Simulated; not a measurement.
Hf:

```
Hf
1.0
     3.19670    0.00000    0.00000
    -1.59835    2.76842    0.00000
     0.00000    0.00000    5.05780
Hf
2
Direct
  0.66667 0.33333 0.75000
  0.33333 0.66667 0.25000
```

Base run:

```yaml
Program: an electronic-structure code
Functional: PBEsol
Potentials_or_basis: all-electron LAPW, scalar-relativistic
Cutoff: 213 eV (chosen from the basis error)
Basis_error_allowed: 0.001 eV/atom
k_mesh: 10 × 10 × 5
Occupations: fermi-dirac, width 0.05 eV
Spin: no spin polarisation
```

Its results: pressure -3.9 GPa.

The run is repeated on the same cell with these changes: functional from PBEsol to r2SCAN. What comes out?

Pressure -0.3 GPa.

Timing: of two timed runs behind this (inputs of 2 atoms), the shorter took 28 s of wall time and the longer 31 s, on one thread of Arm Neoverse V1. The hosts were shared, so the times are rough. The program was a development build.
